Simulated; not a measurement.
MgB₂H₈: a ladder of calculations

Cell of run 1: a computed structure from the Materials Project (it need not be an observed phase), atoms as given.

Space group I4_1/acd:1 (No. 142); a = 7.7332, c = 12.3631 Å.

| site | Wyckoff | site symmetry | x | y | z |
| --- | --- | --- | --- | --- | --- |
| Mg | 8b | 2.22 | 0.0000 | 0.0000 | 0.2500 |
| B | 16e | .2. | 0.2500 | 0.4671 | 0.1250 |
| H13 | 32g | 1 | 0.2521 | 0.5614 | 0.0449 |
| H29 | 32g | 1 | 0.3767 | 0.3735 | 0.1191 |

One atom of each set is listed; the run and its k-mesh use a cell of 44 atoms with edges of 8.25, 8.25, 8.25 Å.

All runs are DFT with the program (plane waves and PAW, scalar-relativistic unless spin–orbit coupling is named, Γ-centred meshes, Fermi–Dirac smearing where given) in this cell.

Run 1: PBE, atoms as given; 420 eV, 5×5×5 k-points, smearing 0.02 eV.
Run 2: r2SCAN, atoms as given; 500 eV, 5×5×5 k-points, smearing 0.02 eV.
Run 3: PBE, gradients read without the response of the cores, atoms as given; 420 eV, 5×5×5 k-points, smearing 0.02 eV.

| run | Mg V_zz (η) | B V_zz (η) | H13 V_zz (η) |
| --- | --- | --- | --- |
| 1 | -0.29 (0.62) | 0.38 (0.01) | 1.66 (0.21) |
| 2 | -0.30 (0.61) | 0.33 (0.00) | 1.66 (0.21) |
| 3 | ? | ? | ? |

V_zz in 10²¹ V/m²; 3 of the 4 sets of like atoms are followed.

(1) Estimate the row of run 3.

Answers

(1) Mg: -0.28 (0.62); B: 0.40 (0.01); H13: 1.66 (0.21). It lies nearest to run 1, from whose tensors on these sites it differs by 0.02 at most (largest principal value of the difference). Taken one at a time, the functional (r2SCAN with its higher cutoff) moves the tensors on these sites by up to 0.05 (largest principal value of the change, on B), the response of the cores by 0.02.

The lattice is static: at room temperature BH₄ may turn and average the couplings of its hydrogen.

Timing: 3 timed runs behind this (inputs of 44 atoms) took 50 to 98 s of wall time each, on one thread of Arm Neoverse V2. Launch command: `dft run input.yaml --threads 1 --pin off --max-ram 2560MiB --backend cpu --events-out ev --progress --plain --runs-dir out`. The hosts were shared, and the program was a development build.
